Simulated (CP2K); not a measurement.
Runs of CP2K 2026.2 on InP. The structure is hexagonal, space group P6_3mc (No. 186). Conventional cell: a = 4.168 Å, b = 4.168 Å, c = 6.840 Å, α = 90.00°, β = 90.00°, γ = 120.00°. In (site symmetry 3m) is surrounded by 4 P at 2.55 to 2.56 Å. Around P (site symmetry 3m) lie 4 In at 2.55 to 2.56 Å. Measurements of this composition are mostly on another form, of space group No. 216.

```csv
task,level,potentials or basis,spin,ADDED_MOS,points a segment of the path (NPOINTS),bands added on the path,soc after scf,CUTOFF of the grids,gap on the mesh (eV),pressure (GPa),largest force (eV/Å)
band structure,r2SCAN,"GTH_SOC_POTENTIALS In GTH-PBE-q13, P GTH-PBE-q5; DZVP-MOLOPT-SR-GTH basis","SOC, no magnetisation",[14],10,4,yes,675 Ry,-,-0.5,-
atomic charges,PBE,"POTENTIAL_UZH In GTH-PBE-q13, P GTH-PBE-q5; DZVP-MOLOPT-PBE-GTH basis",off,[14],-,-,-,450 Ry,0.64,2.4,0.01
atomic charges,PBE,"GTH_POTENTIALS In GTH-PBE-q13, P GTH-PBE-q5; TZVP-MOLOPT-SR-GTH, TZVP-MOLOPT-GTH basis",off,[14],-,-,-,450 Ry,0.62,2.2,-
atomic charges,PBE,"GTH_POTENTIALS In GTH-PBE-q13, P GTH-PBE-q5; SZV-MOLOPT-SR-GTH basis",off,[8],-,-,-,450 Ry,0.86,(a),0.04
atomic charges,PBE,"POTENTIAL_UZH In GTH-PBE-q13, P GTH-PBE-q5; TZV2P-MOLOPT-PBE-GTH basis",off,[14],-,-,-,450 Ry,0.62,(b),-
atomic charges,PBE,"POTENTIAL_UZH In GTH-PBE-q13, P GTH-PBE-q5; ccGRB-D basis",off,[14],-,-,-,450 Ry,0.75,3.2,0.01
band structure,r2SCAN,"GTH_POTENTIALS In GTH-PBE-q13, P GTH-PBE-q5; DZVP-MOLOPT-SR-GTH basis",off,[14],10,4,-,675 Ry,(c),-0.5,-
atomic charges,PBE,"POTENTIAL_UZH In GTH-PBE-q13, P GTH-PBE-q5; TZVP-MOLOPT-PBE-GTH basis",off,[14],-,-,-,450 Ry,0.62,2.3,-
atomic charges,PBE,"GTH_POTENTIALS In GTH-PBE-q13, P GTH-PBE-q5; DZVP-MOLOPT-SR-GTH basis",off,[14],-,-,-,450 Ry,0.62,2.2,-
```

Alike in all rows: cell as given; k mesh 7 × 7 × 4; smearing fermi-dirac 0.05 eV.

Estimate the missing entries.

(a) 5.2; (b) 2.1; (c) 0.71.

Caveats: the basis of atomic orbitals isn't converged, which shifts pressures, moduli and gaps; spin-orbit coupling is left out, which moves the levels of the heavy elements (some runs); the potentials were made for another functional, which shifts forces and pressure (some runs); a minimal basis gives rough bond lengths, pressures and levels (some runs).

A k mesh can miss the band edges, and rows without SOC leave out spin-orbit coupling on In.

Time and hardware: 9 timed runs behind this (inputs of 4 atoms) took 11 s to 2.8 min of wall time each (median 58 s), on one thread of Arm Neoverse V1 or Arm Neoverse V2. Of these: r2SCAN band structure, 2.6 min; r2SCAN band structure with spin-orbit coupling, 2.8 min. Launch command of the longest: `OMP_NUM_THREADS=1 cp2k.psmp -i inp_bands.inp -o inp_bands.out`. The times give a sense of scale, and aren't a controlled comparison. The hosts were shared, so the times are rough.
